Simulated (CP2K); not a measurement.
# CuI (Marshite) (F-43m) in CP2K: further runs

One crystal, CuI (Marshite), is run at these levels: PBE+U, PBE, HLE16; tasks: projected density of states, band structure.

Everything below comes from runs of CP2K 2026.2. Logs are shortened: lines on timing, memory, paths and dates and some standing lists are left out, and cuts for length are marked.

### Step 1. The crystal as given

It takes space group F-43m (No. 216, cubic). The conventional cell has a = 6.063 Å, b = 6.063 Å, c = 6.063 Å, α = 90.00°, β = 90.00°, γ = 90.00°. I (site symmetry -43m) is surrounded by 4 Cu at 2.63 Å. Cu (site symmetry -43m) is surrounded by 4 I at 2.63 Å.

### Step 2. Projected density of states, PBE+U

cui_pdos.inp reads:

```
&GLOBAL
  PROJECT cui_pdos
  RUN_TYPE ENERGY_FORCE
  PRINT_LEVEL LOW
&END GLOBAL
&FORCE_EVAL
  METHOD QS
  STRESS_TENSOR ANALYTICAL
  &DFT
    BASIS_SET_FILE_NAME BASIS_MOLOPT
    POTENTIAL_FILE_NAME GTH_POTENTIALS
    PLUS_U_METHOD MULLIKEN
    &MGRID
      CUTOFF 450
      REL_CUTOFF 60
      NGRIDS 4
    &END MGRID
    &QS
      METHOD GPW
      EPS_DEFAULT 1.0E-10
    &END QS
    &KPOINTS
      SCHEME MONKHORST-PACK 6 6 6
      GAMMA_CENTERED T
      SYMMETRY T
      SYMMETRY_BACKEND SPGLIB
    &END KPOINTS
    &SCF
      SCF_GUESS ATOMIC
      EPS_SCF 1.0E-6
      MAX_SCF 100
      ADDED_MOS 13
      CHOLESKY OFF
      EPS_EIGVAL 1.0E-7
      &DIAGONALIZATION ON
        ALGORITHM STANDARD
      &END DIAGONALIZATION
      &MIXING ON
        METHOD BROYDEN_MIXING
        ALPHA 0.4
        BETA 1.5
        NBUFFER 8
      &END MIXING
      &SMEAR ON
        METHOD FERMI_DIRAC
        ELECTRONIC_TEMPERATURE [K] 580.226
      &END SMEAR
    &END SCF
    &XC
      &XC_FUNCTIONAL PBE
      &END XC_FUNCTIONAL
    &END XC
    &PRINT
      &KPOINTS ON
      &END KPOINTS
      &MULLIKEN ON
      &END MULLIKEN
      &MO ON
        ENERGIES T
        OCCUPATION_NUMBERS T
        &EACH
          QS_SCF 0
        &END EACH
        ADD_LAST NUMERIC
      &END MO
      &DOS ON
        &PDOS
          COMPONENTS T
        &END PDOS
        &CURVE
          ENERGY_UNIT EV
          ENERGY_ZERO ABSOLUTE
          &BROADEN
            TYPE LORENTZIAN
            WIDTH [eV] 0.1
          &END BROADEN
        &END CURVE
        DELTA_E 0.001837
      &END DOS
    &END PRINT
  &END DFT
  &SUBSYS
    &CELL
      A 4.2871884143 0.0000000000 0.0000000000
      B 2.1435942072 3.7128140776 0.0000000000
      C 2.1435942072 1.2376046925 3.5004746821
      PERIODIC XYZ
    &END CELL
    &COORD
      SCALED
      I   0.0000000000 0.0000000000 0.0000000000
      Cu  0.7500000000 0.7500000000 0.7500000000
    &END COORD
    &KIND I
      BASIS_SET DZVP-MOLOPT-SR-GTH-q7
      POTENTIAL GTH-PBE-q7
    &END KIND
    &KIND Cu
      BASIS_SET DZVP-MOLOPT-SR-GTH-q11
      POTENTIAL GTH-PBE-q11
      &DFT_PLUS_U
        L 2
        U_MINUS_J [eV] 6.0
      &END DFT_PLUS_U
    &END KIND
    &PRINT
      &ATOMIC_COORDINATES ON
      &END ATOMIC_COORDINATES
      &CELL ON
      &END CELL
      &SYMMETRY ON
      &END SYMMETRY
    &END PRINT
  &END SUBSYS
  &PRINT
    &FORCES ON
    &END FORCES
    &STRESS_TENSOR ON
    &END STRESS_TENSOR
  &END PRINT
&END FORCE_EVAL
```

Potentials or basis: GTH_POTENTIALS I GTH-PBE-q7, Cu GTH-PBE-q11; DZVP-MOLOPT-SR-GTH basis.

Started as:

```console
$ OMP_NUM_THREADS=1 cp2k.psmp -i cui_pdos.inp -o cui_pdos.out
```

cui_pdos.out:

```text

 CP2K| version string:                                       CP2K version 2026.2
 CP2K| Input file name                                              cui_pdos.inp

 GLOBAL| Force Environment number                                              1
 GLOBAL| Basis set file name                                        BASIS_MOLOPT
 GLOBAL| Potential file name                                      GTH_POTENTIALS
 GLOBAL| MM Potential file name                                     MM_POTENTIAL
 GLOBAL| Coordinate file name                                      __STD_INPUT__
 GLOBAL| Method name                                                        CP2K
 GLOBAL| Project name                                                   cui_pdos
 GLOBAL| Run type                                                   ENERGY_FORCE
 GLOBAL| FFT library                                                       FFTW3
[... 8 lines left out ...]
 GLOBAL| CPU model name                                                  UNKNOWN

 CELL| Volume [angstrom^3]:                                            55.718923
 CELL| Vector a [angstrom]:       4.287     0.000     0.000   |a| =     4.287188
 CELL| Vector b [angstrom]:       2.144     3.713     0.000   |b| =     4.287188
 CELL| Vector c [angstrom]:       2.144     1.238     3.500   |c| =     4.287188
 CELL| Angle (b,c), alpha [degree]:                                    60.000000
 CELL| Angle (a,c), beta  [degree]:                                    60.000000
 CELL| Angle (a,b), gamma [degree]:                                    60.000000
 CELL| Numerically orthorhombic:                                              NO
 CELL| Periodicity                                                           XYZ

 CELL_REF| Volume [angstrom^3]:                                        55.718923
 CELL_REF| Vector a [angstrom     4.287     0.000     0.000   |a| =     4.287188
 CELL_REF| Vector b [angstrom     2.144     3.713     0.000   |b| =     4.287188
 CELL_REF| Vector c [angstrom     2.144     1.238     3.500   |c| =     4.287188
 CELL_REF| Angle (b,c), alpha [degree]:                                60.000000
 CELL_REF| Angle (a,c), beta  [degree]:                                60.000000
 CELL_REF| Angle (a,b), gamma [degree]:                                60.000000
 CELL_REF| Numerically orthorhombic:                                          NO
[... 11 lines left out ...]

  Total number of            - Atomic kinds:                                   2
                             - Atoms:                                          2
                             - Shell sets:                                     2
                             - Shells:                                        12
                             - Primitive Cartesian functions:                 11
                             - Cartesian basis functions:                     44
                             - Spherical basis functions:                     38

  Maximum angular momentum of- Orbital basis functions:                        3
                             - Local part of the GTH pseudopotential:          0
                             - Non-local part of the GTH pseudopotential:      4

 MODULE QUICKSTEP: ATOMIC COORDINATES IN ANGSTROM

   Atom Kind Element         X             Y             Z       Z(eff)     Mass
      1    1 I    53      0.000000      0.000000      0.000000   7.0000 126.9045
      2    2 Cu   29      6.430783      3.712814      2.625356  11.0000  63.5460

 Crystal Symmetry Information
       International Symbol:                                               F-43m
       Point Group Symbol:                                                  -43m
       Schoenflies Symbol:                                                  Td^2
       Number of Symmetry Operations:                                         24

 SCF PARAMETERS         Density guess:                                    ATOMIC
[... 9 lines left out ...]
                        --------------------------------------------------------
                        level_shift [a.u.]:                             0.000000
                        added MOs                                        13    0
                        --------------------------------------------------------
                        Mixing method:                            BROYDEN_MIXING
[... 11 lines left out ...]
 *******************************************************************************
 BRILLOUIN| K-point scheme                                        Monkhorst-Pack
 BRILLOUIN| K-Point grid                                             6    6    6
 BRILLOUIN| Gamma-centered k-point mesh                                     ON
 BRILLOUIN| K-point symmetry accuracy                               0.100000E-05
 BRILLOUIN| K-Point point group symmetrization                                ON
 BRILLOUIN| Symmetry backend                                             SPGLIB
 BRILLOUIN| Symmetry reduction method                                    SPGLIB
 BRILLOUIN| Wavefunction type                                            COMPLEX
 BRILLOUIN| List of Kpoints [2 Pi/Bohr]                                       16
 BRILLOUIN| Number           Weight            X              Y              Z
 BRILLOUIN|     1           0.03704       -0.33333       -0.33333       -0.33333
 BRILLOUIN|     2           0.11111       -0.33333       -0.33333       -0.16667
 BRILLOUIN|     3           0.02778       -0.33333       -0.33333        0.00000
 BRILLOUIN|     4           0.11111       -0.33333       -0.33333        0.16667
 BRILLOUIN|     5           0.05556       -0.33333       -0.33333        0.33333
 BRILLOUIN|     6           0.11111       -0.33333       -0.33333        0.50000
[... 8 lines left out ...]
 BRILLOUIN|    15           0.01852        0.00000        0.00000        0.50000
 BRILLOUIN|    16           0.01389        0.00000        0.50000        0.50000
 *******************************************************************************

 Extrapolation method: initial_guess

 Number of electrons:                                                         18
 Number of occupied orbitals:                                                  9
 Number of molecular orbitals:                                                22

 Number of orbital functions:                                                 38
 Number of independent orbital functions:                                     38

 SCF WAVEFUNCTION OPTIMIZATION

  Step     Update method      Time    Convergence         Total energy    Change
  ------------------------------------------------------------------------------

 *** WARNING in dft_plus_u.F:1434 :: DFT+U energy contribution is negative ***
 *** possibly due to unphysical Mulliken charges!                          ***

     1 NoMix/Diag. 0.40E+00    1.3     0.60177153       -59.6662819561 -5.97E+01

 *** WARNING in dft_plus_u.F:1434 :: DFT+U energy contribution is negative ***
 *** possibly due to unphysical Mulliken charges!                          ***

     2 Broy./Diag. 0.40E+00    1.8     0.02875636       -59.9989122255 -3.33E-01

 [... this warning repeats ...]
     3 Broy./Diag. 0.40E+00    1.8     0.02367003       -59.7524298061  2.46E-01

     4 Broy./Diag. 0.40E+00    1.9     0.00392776       -59.6277657809  1.25E-01

     5 Broy./Diag. 0.40E+00    1.9     0.00206491       -59.6309806570 -3.21E-03

     6 Broy./Diag. 0.40E+00    1.8     0.00120813       -59.6214290309  9.55E-03

     7 Broy./Diag. 0.40E+00    1.8     0.00059621       -59.6249123465 -3.48E-03

     8 Broy./Diag. 0.40E+00    1.8     0.00040990       -59.6304661385 -5.55E-03

     9 Broy./Diag. 0.40E+00    1.8     0.00003854       -59.6306887772 -2.23E-04

    10 Broy./Diag. 0.40E+00    1.8     0.00005894       -59.6312299991 -5.41E-04

    11 Broy./Diag. 0.40E+00    1.8     0.00000468       -59.6313623460 -1.32E-04

    12 Broy./Diag. 0.40E+00    1.8     0.00000304       -59.6313745791 -1.22E-05

    13 Broy./Diag. 0.40E+00    1.8     0.00000020       -59.6313825235 -7.94E-06

  *** SCF run converged in    13 steps ***

  Electronic density on regular grids:        -17.9999999841        0.0000000159
  Core density on regular grids:               17.9999999972       -0.0000000028
  Total charge density on r-space grids:        0.0000000131
  Total charge density g-space grids:           0.0000000131

  Overlap energy of the core charge distribution:               0.00000000769346
  Self energy of the core charge distribution:                -89.08606749651483
  Core Hamiltonian energy:                                     26.92007211384323
  Hartree energy:                                              12.66096446033099
  Exchange-correlation energy:                                -10.06708299974392
  Electronic entropic energy:                                  -0.00000000000007
  Fermi energy:                                                 0.12042766152387

  DFT+U energy:                                                -0.05926860914771

  Total energy:                                               -59.63138252353885
  Total energy (extrapolated to T->0):                        -59.63138252353882

 MO| EIGENVALUES AND OCCUPATION NUMBERS FOR K POINT 1
 MO|
 MO|  Index      Eigenvalue [a.u.]        Eigenvalue [eV]             Occupation
 MO|      1              -0.369992             -10.067989               2.000000
 MO|      2              -0.079835              -2.172420               2.000000
 MO|      3              -0.078734              -2.142453               2.000000
 MO|      4              -0.077294              -2.103289               2.000000
 MO|      5              -0.057000              -1.551047               2.000000
 MO|      6              -0.055890              -1.520844               2.000000
[... 14 lines left out ...]
 MO|     21               0.997590              27.145816               0.000000
 MO|     22               0.999859              27.207550               0.000000
 MO| Sum:                                                              18.000000
 MO| E(Fermi):            0.120428 a.u.          3.277003 eV
[... 350 lines left out ...]
 MO|      2              -0.083930              -2.283854               2.000000
 MO|      3              -0.083000              -2.258554               2.000000
 MO|      4              -0.082679              -2.249811               2.000000
 MO|      5              -0.056842              -1.546742               2.000000
 MO|      6              -0.056369              -1.533882               2.000000
[... 14 lines left out ...]
 MO|     21               1.045098              28.438573               0.000000
 MO|     22               1.045106              28.438776               0.000000
 MO| Sum:                                                              18.000000
 MO| E(Fermi):            0.120428 a.u.          3.277003 eV

 [... the levels of further k-points ...]

   Calculate DOS at iteration step                                   0
   Using a  6  6  6 MONKHORST-PACK grid

   Calculate DOS at iteration step                                   0
   Using a  6  6  6 MONKHORST-PACK grid

   Calculate k-point PDOS at iteration step                          0

 *** WARNING in qs_pdos.F:1187 :: State-resolved k-point PDOS output is ***
 *** not implemented yet                                                ***

 !-----------------------------------------------------------------------------!
                     Mulliken Population Analysis

 #  Atom  Element  Kind  Atomic population                           Net charge
       1     I        1          6.784968                              0.215032
       2     Cu       2         11.215032                             -0.215032
 # Total charge                             18.000000                 -0.000000

 !-----------------------------------------------------------------------------!

 ENERGY| Total FORCE_EVAL ( QS ) energy [hartree]            -59.631384114952063

 FORCES| Atomic forces [hartree/bohr]
 FORCES|   Atom     x               y               z               |f|
 FORCES|      1  1.36676326E-05  4.47523359E-06 -9.24683368E-06   1.70978311E-05
 FORCES|      2 -1.36160283E-05 -4.44645526E-06  9.26585527E-06   1.70594040E-05
 FORCES| Sum     5.16042579E-08  2.87783391E-08  1.90215934E-08
 FORCES| Total atomic force                                       6.20726449E-08

 STRESS| Analytical stress tensor [bar]
 STRESS|                        x                   y                   z
 STRESS|      x       -1.35428905937E+04   1.20201291441E+02  -7.25764895322E+01
 STRESS|      y        1.20201291441E+02  -1.33596965247E+04   1.49333341267E+02
 STRESS|      z       -7.25764895322E+01   1.49333341267E+02  -1.34659328100E+04
 STRESS| 1/3 Trace                                            -1.34561733095E+04
 STRESS| Determinant                                          -2.43581218621E+12

 STRESS| Eigenvectors and eigenvalues of the analytical stress tensor [bar]
 STRESS|                        1                   2                   3
 STRESS| Eigenvalues  -1.36897860802E+04  -1.34370726136E+04  -1.32416612346E+04
 STRESS|      x           0.674953765925     -0.704840670618      0.218259118724
 STRESS|      y          -0.493814946630     -0.211710654106      0.843401089294
 STRESS|      z           0.548255608588      0.677036356469      0.490955761419
```

It took 29 s on 1 thread of Arm Neoverse V1, shared host; peak memory 0.31 GiB.

What came out:

```yaml
Free_energy: -1622.6525 eV
Band_gap_on_the_k_mesh: 2.70 eV, direct
Mulliken_charges: I +0.22; Cu -0.22 e
```

Levels at points of the mesh, in eV from the valence-band top:
```csv
k point,band 6,band 7,band 8,band 9,band 10,band 11,band 12,band 13
"(0.00, 0.00, 0.00)",-3.63,-0.01,0.00,0.00,2.70,6.68,6.68,6.68
"(0.00, 0.00, 0.50)",-3.65,-3.53,-0.68,-0.68,3.87,7.28,7.28,9.85
"(0.00, 0.50, 0.50)",-3.47,-3.05,-1.78,-1.77,4.27,4.81,11.26,11.95
```

States per cell in windows of 1 eV (zero at the valence-band top; states under -8 eV left out):
```tsv
from (eV)	total
-8.0	0.02
-7.0	0.03
-6.0	0.09
-5.0	4.52
-4.0	6.19
-3.0	1.28
-2.0	2.25
-1.0	1.43
0.0	0.07
1.0	0.02
2.0	0.02
3.0	0.19
4.0	1.17
5.0	1.18
6.0	1.17
7.0	1.60
```

Caveat: Mulliken charges move with the basis; the U term came out negative, which shows unphysical Mulliken occupations; this program's U acts on Mulliken populations of all basis functions of the shell, so it isn't the U of plane-wave codes; energies scatter by some meV and the pressure isn't listed; spin-orbit coupling is left out, which moves the levels of the heavy elements; the basis of atomic orbitals isn't converged, which shifts pressures, moduli and gaps.

### Step 3. Projected density of states, PBE+U

cui_pdos.inp, as its differences from that of step 2:

```diff
@@ -102,3 +102,3 @@
         L 2
-        U_MINUS_J [eV] 6.0
+        U_MINUS_J [eV] 8.0
       &END DFT_PLUS_U
```

Potentials or basis: GTH_POTENTIALS I GTH-PBE-q7, Cu GTH-PBE-q11; DZVP-MOLOPT-SR-GTH basis.

Started as:

```console
$ OMP_NUM_THREADS=1 cp2k.psmp -i cui_pdos.inp -o cui_pdos.out
```

Run time: 31 s. Hardware: 1 thread of Arm Neoverse V1, shared host; peak memory 0.31 GiB.

The run converged. Its results:

* Free energy: -1623.2491 eV
* Band gap on the k mesh: 2.95 eV, direct
* Mulliken charges: I +0.22; Cu -0.22 e

Levels at points of the mesh, in eV from the valence-band top:
```tsv
k point	band 5	band 6	band 7	band 8	band 9	band 10	band 11	band 12	band 13	band 14
(0.00, 0.00, 0.00)	-4.72	-4.70	-0.01	0.00	0.00	2.95	6.93	6.93	6.93	12.62
(0.00, 0.00, 0.50)	-4.75	-4.61	-3.89	-0.63	-0.62	4.11	7.52	7.52	10.10	13.88
(0.00, 0.50, 0.50)	-4.73	-4.48	-3.37	-1.65	-1.65	4.49	5.04	11.50	12.21	12.23
```

States per cell in windows of 1 eV (zero at the valence-band top; states under -8 eV left out):
| from (eV) | total |
| --- | --- |
| -8.0 | 0.03 |
| -7.0 | 0.08 |
| -6.0 | 3.95 |
| -5.0 | 5.75 |
| -4.0 | 1.36 |
| -3.0 | 1.01 |
| -2.0 | 2.16 |
| -1.0 | 1.45 |
| 0.0 | 0.06 |
| 1.0 | 0.02 |
| 2.0 | 0.02 |
| 3.0 | 0.09 |
| 4.0 | 0.76 |
| 5.0 | 1.28 |
| 6.0 | 1.26 |
| 7.0 | 1.42 |

Caveat: Mulliken charges move with the basis; the U term came out negative, which shows unphysical Mulliken occupations; this program's U acts on Mulliken populations of all basis functions of the shell, so it isn't the U of plane-wave codes; energies scatter by some meV and the pressure isn't listed; spin-orbit coupling is left out, which moves the levels of the heavy elements; the basis of atomic orbitals isn't converged, which shifts pressures, moduli and gaps.

(Continued in part 2 of 2.)
